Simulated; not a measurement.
Write the native input for the program that does the following.

```
Task                : single point
Functional          : PBE
Potentials or basis : built-in PAW
Cutoff              : 420 eV (not typed: the program's choice for these potentials)
k mesh              : 9 × 9 × 7
Occupations         : gaussian, width 0.022 eV
Spin                : no spin polarisation
```

The system is NbRh.

```
Rh Nb
1.0
     2.84200    0.00000    0.00000
     0.00000    2.84200    0.00000
     0.00000    0.00000    3.80900
Rh Nb
1 1
Cartesian
  1.4210 1.4210 1.9045
  0.0000 0.0000 0.0000
```

These files were run (other wordings do the same):

input.yaml

```yaml
crystal:
  lattice:
    - [2.842, 0.0, 0.0]
    - [0.0, 2.842, 0.0]
    - [0.0, 0.0, 3.809]
  atoms:
    - { symbol: Rh, position: [0.5, 0.5, 0.5] }
    - { symbol: Nb, position: [0.0, 0.0, 0.0] }
hamiltonian:
  xc: pbe
  pseudopotentials: { kind: paw }
kpoints:
  mp_grid: { grid: [9, 9, 7] }
scf:
  occupations: { method: gaussian, width: 0.022 }
output:
  forces: true
  stress: true
  eigenvalues: true
```

Potentials or basis: built-in PAW.

Command:

```console
$ dft run input.yaml --threads 2 --pin off --max-ram 5632MiB --backend cpu --events-out ev --progress --plain --runs-dir out
```

Results of the run:

- Pressure: 7.2 GPa

It took 0.79 s on 2 threads of Arm Neoverse V2, on a shared host, peak memory 0.31 GiB.
